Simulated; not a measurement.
# Compressing InRh

The calculation used DFT PBEsol, scalar-relativistic, plane waves, PAW. (420 eV cutoff, 14×14×14 k-mesh, Gaussian smearing of 0.10 eV, no spin polarisation)

Starting point, cell and atoms relaxed:

```
CELL_PARAMETERS angstrom
3.18916 0.00000 0.00000
0.00000 3.18916 0.00000
0.00000 0.00000 3.18916
ATOMIC_POSITIONS crystal
In 0.50000 0.50000 0.50000
Rh 0.00000 0.00000 0.00000
```

Cell and atoms are relaxed at each pressure within the symmetry of the start, at zero temperature, so transitions that lower the symmetry aren't seen. The k-mesh given is that at zero pressure and may differ at others. a, b and c are the lengths of the cell vectors above.

```
P (GPa) V (Å³/atom) V/V0  a (Å) b (Å) c (Å)
     -3        16.52  1.018  3.209  3.209  3.209
      0        16.22  1.000  3.189  3.189  3.189
      3        15.96  0.984  3.172  3.172  3.172
      8        15.56  0.959  3.145  3.145  3.145
     15        15.09  0.931  3.114  3.114  3.114
     30        14.31  0.882  3.059  3.059  3.059
     60        13.21  0.814  2.978  2.978  2.978
```

What bulk modulus and pressure derivative fit these points?

A third-order Birch–Murnaghan fit gives B0 = 175 GPa and B0' = 4.9.

Run times: 7 of the runs behind this (inputs of 2 atoms) took 6.2 to 19 s of wall time each (median 14 s), on one thread of Arm Neoverse V1 or Arm Neoverse V2. Of these: PBEsol cell relaxation, 19 s. The hosts were shared, and the program was a development build.
